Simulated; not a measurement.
# TiRu: the cell at several levels of theory

Cell and atoms of the published phase of TiRu (Pm-3m) are relaxed in turn with PBE and r2SCAN.

Program: an electronic-structure code. PAW datasets, plane waves, zero pressure. Spin-unpolarised throughout; all numbers are computed.

3 further runs of the same task are left out: 3 set aside as unsound or not needed.

### 1 The structure to begin with

It is cubic, Pm-3m (No. 221); conventional cell a = 3.067 Å, 14.42 Å³ an atom. Near Ti stand 8 Ru at 2.66 Å; near Ru stand 8 Ti at 2.66 Å.

As a file:

```cif
data_structure
_symmetry_space_group_name_H-M 'Pm-3m'
_symmetry_Int_Tables_number 221
_cell_length_a 3.0670
_cell_length_b 3.0670
_cell_length_c 3.0670
_cell_angle_alpha 90.000
_cell_angle_beta 90.000
_cell_angle_gamma 90.000
_cell_volume 28.85
loop_
_atom_site_label
_atom_site_type_symbol
_atom_site_symmetry_multiplicity
_atom_site_Wyckoff_symbol
_atom_site_fract_x
_atom_site_fract_y
_atom_site_fract_z
_atom_site_occupancy
Ti1 Ti 1 b 0.50000 0.50000 0.50000 1
Ru1 Ru 1 a 0.00000 0.00000 0.00000 1
```

### 2 Relaxation with PBE

Contents of input.yaml:

```yaml
crystal:
  lattice:
    - [3.067, 0.0, 0.0]
    - [0.0, 3.067, 0.0]
    - [0.0, 0.0, 3.067]
  atoms:
    - { symbol: Ti, position: [0.5, 0.5, 0.5] }
    - { symbol: Ru, position: [0.0, 0.0, 0.0] }
kpoints:
  mp_grid: { grid: [8, 8, 8] }
hamiltonian:
  xc: pbe
scf:
  occupations: { method: fermi_dirac, width: 0.02 }
relax:
  f_tol: 0.005
  cell: {}
output:
  write_density: true
  write_potential: true
  elf: true
  volumetric_format: npy
```

On the command line:

```sh
> dft run input.yaml --threads 1 --pin off --max-ram 2304MiB --backend cpu --events-out ev --progress --plain --runs-dir out
```

Log, shortened:

```text
Warning: RAYON_NUM_THREADS=1 ignored (pool sized by the plan → 1); use --threads N
[...]
Pseudopotentials: kind: paw
Pseudopotential: Ti, paw, valence charge 12, recommended cutoff 420 eV (normal), Ti.paw
Pseudopotential: Ru, paw, valence charge 16, recommended cutoff 420 eV (normal), Ru.paw
Functional definition: PBE
[...]
Crystal: 2 atoms, lattice volume = 28.850 Å³
Basis set: ecut = 420 eV, 587 PW (Γ), exchange–correlation on 48×48×48 points (8 copies of the dense FFT grid, shifted against one another)
Bands: 18, of which v1, the nominal top of the filled ones, is band 14 counted from 1 (13 counted from 0)
Symmetry: 48 space group operations
Space group: Pm-3m (ITA 221), of the structure as read, at distance tolerance 3.1e-5 Å
k-points: 35 of 512
[...]
SCF iter   1: F=—  HF=-8379.851672 eV  |F-HF|=—  |Δ(HF+E_count)|=         —  Δρ=4.92e-3  dr2=1.04e-2  ethr=1.77e-3  ⟨swp⟩=5.2  Hψ=2552  notcnv=0
[...]
relax step   1: F+E_penalty+E_count = -8379.85106091 eV  Δ(F+E_penalty+E_count) = +0.000e0 eV  max|allowed force component| = 2.820e-29 eV/Å  Δτ_max = 0.0000 Å  P = +3.078 GPa  Ω = 28.850 Å³  (6 SCF iters, dr2 threshold 1.00e-7 eV, accepted)
[...]
relax step   5: F+E_penalty+E_count = -8379.85493637 eV  Δ(F+E_penalty+E_count) = -3.383e-6 eV  max|allowed force component| = 2.761e-30 eV/Å  Δτ_max = 0.0000 Å  P = -0.000 GPa  Ω = 29.256 Å³  energy of the carried Pulay correction = +2.234e-6 eV  (6 SCF iters, accepted)
[...]
relax step   6: F+E_penalty+E_count = -8379.85492542 eV  Δ(F+E_penalty+E_count) = +1.095e-5 eV  max|allowed force component| = 4.667e-30 eV/Å  Δτ_max = 0.0000 Å  P = +0.001 GPa  Ω = 29.256 Å³  stress off target by 1.02e-3 GPa  SCF on the basis re-selected at this cell (its energy is not [...]
SCF converged after 7 iterations
Free energy (F): -8379.854925 eV
[...]
E sigma→0 (E₀):  -8379.854135 eV
Entropy (-TS):   -0.001581 eV (-0.790 meV/atom)
Fermi energy:    19.061812 eV
[...]
--- Forces (eV/Å), atoms counted from 1 ---
  atom   1  Ti    -0.00000000    -0.00000000     0.00000000
  atom   2  Ru    -0.00000000    -0.00000000     0.00000000
[...]
--- Stress (GPa, compression-positive) ---
        0.001016       0.000000      -0.000000
        0.000000       0.001016       0.000000
       -0.000000       0.000000       0.001016
  P = ⅓ Tr σ = 0.0010 GPa (0.010 kbar)
--- Band table (eV; the first three rows and the last of 35) ---
  k-point 0: bands = ["-53.6849", "-38.1571", "-23.6344", "-23.6344", "-23.6344", "-14.2934", "-14.2934", "-14.2934", "11.8345", "14.1398", "14.1398", "17.5113", "17.5113", "17.5113", "20.4842", "20.4842", "22.1596", "22.1596"]
[...]
--- Relaxed structure (4 steps of the walk, 4 accepted, 2 SCFs on fresh bases) ---
  F+E_penalty+E_count = -8379.85492542 eV   max|allowed force component| = 4.667e-30 eV/Å   (the final SCF, on the basis selected at the relaxed cell)
  cell:  # Å, volume = 29.2562 Å³
    - [3.0813388959735275, 1.1234591342258874e-34, 0.0]
    - [-1.6049416203226962e-35, 3.0813388959735275, 6.419766481290786e-35]
    - [-1.2839532962581572e-34, 6.419766481290786e-35, 3.0813388959735275]
  atoms:
    - { symbol: Ti, position: [0.5, 0.5, 0.5] }
    - { symbol: Ru, position: [1.1447048562885377e-36, 3.272038006138299e-48, -1.6352926519070589e-37] }
```

It took 7.8 s on 1 thread of an Arm CPU, shared host; peak memory 0.31 GiB.

The path of the relaxation:

```
step  energy change (meV/atom)  largest force (eV/Å)  pressure (GPa)  volume (Å³/atom)
   1                       0.0                0.0000            3.08            14.425
   2                      -0.6                0.0000           -2.33            14.792
   3                      -1.9                0.0000           -0.04            14.632
   4                      -1.9                0.0000           -0.05            14.632
   5                      -1.9                0.0000            0.00            14.628
   6                      -1.9                0.0000            0.00            14.628
```

Step 4 solves the same cell on a plane-wave basis chosen anew, so the energy can jump there without a move.

The table lists every geometry solved, with passes on a fresh basis, whose energies don't compare exactly with the rows above.

```
                       before   after   change
                a (Å)   3.067   3.081  +0.47 %
     volume (Å³/atom)  14.425  14.628  +1.41 %
shortest distance (Å)   2.656   2.669  +0.47 %
          space group   Pm-3m   Pm-3m     same
```

Density in a lattice plane of the grid's cell (edges 3.08 and 3.08 Å, at 0.000 of the third edge), which holds Ru.

Ten even steps from '0' (0.18 e/Å³) to '9' (10.12 e/Å³):
```
998753100000000000135789
887642100000000000124678
665431000000000000013456
433211000000000000011233
111100000000000000000111
000000000000000000000000
000000000000000000000000
000000000000000000000000
000000000000000000000000
000000000000000000000000
000000000000000000000000
000000000000000000000000
000000000000000000000000
000000000000000000000000
111100000000000000000111
433211000000000000011233
665431000000000000013456
887642100000000000124678
998753100000000000135789
999753100000000000135799
```
Columns run along the first of these edges and rows up along the second, over one cell in 24 and 20 even steps from the bottom left corner. Atoms in the plane (fractional): Ru at (0.00, 1.00).

ELF in the same plane.

Ten even steps from '0' (0.14) to '9' (0.67):
```
246997521124542112579964
678997421134543112479987
899986421235553212468999
888765322345554322356788
554433223445554432233445
112222233445554433222221
011122344444444444322111
122234444433333444443222
334455554433233445555443
555555554332223345555555
334455554433233445555443
122234444433333444443222
011122344444444444322111
112222233445554433222221
554433223445554432233445
888765322345554322356788
899986421235553212468999
678997421134543112479987
246997521124542112579964
025887521024542012578852
```
Columns run along the first of these edges and rows up along the second, over one cell in 24 and 20 even steps from the bottom left corner. Atoms in the plane (fractional): Ru at (0.00, 1.00).

Both are smooth fields of the valence electrons: close to the nuclei they are not physical.

Maxima of ELF outside the ion cores: 0.46 between the atoms, 1.6 Å from Ru.

(Continued in part 2 of 2.)
